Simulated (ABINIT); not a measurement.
The system is SiC (Moissanite 3C).

```xyz
2
Lattice="0.0000 2.1790 2.1790 2.1790 0.0000 2.1790 2.1790 2.1790 0.0000" Properties=species:S:1:pos:R:3 pbc="T T T"
Si    0.0000    0.0000    0.0000
C     3.2685    3.2685    3.2685
```

Base run:

- Program: ABINIT 10.8.3 (patched build)
- Functional: PBEsol
- Potentials or basis: JTH PAW PBE v2.0
- Cutoff: 544 eV
- k mesh: 10 × 10 × 10
- Occupations: fermi-dirac, width 0.05 eV
- Spin: no spin polarisation

Its results: band gap on the k mesh 1.24 eV, indirect (least direct gap 4.47 eV); pressure -0.6 GPa.

Problem. After a change of settings the same cell gave: band gap on the k mesh 1.38 eV, indirect (least direct gap 4.58 eV); pressure 5.7 GPa. Which change was it?
A. functional from PBEsol to rSCAN; potentials or basis from JTH PAW PBE v2.0 to SG15 NC PBE v1.2; cutoff from 544 eV to 1333 eV
B. functional from PBEsol to RPBE
C. functional from PBEsol to PW91; potentials or basis from JTH PAW PBE v2.0 to PseudoDojo NC SR PBE v0.4.1 standard; cutoff from 544 eV to 1116 eV
D. functional from PBEsol to HLE16

Solution. B.

RPBE binds less tightly than PBEsol, so the same cell stands under more pressure.

Caveats: the PAW data sets were made with another functional, which shifts forces and pressure a little.

Cost: 15 timed runs behind this (inputs of 2 atoms) took 13 s to 6.8 min of wall time each (median 29 s), on one thread of AMD EPYC 9R45 (Zen 5) or Arm Neoverse V2. For example: RPBE band structure (2 runs), 14 to 22 s each; rSCAN band structure (2 runs), 3 to 3.5 min each. Launch command: `abinit run.abi > log 2>&1`. Each time covers all that its run computed. The hosts were shared with other jobs, which can slow a run.
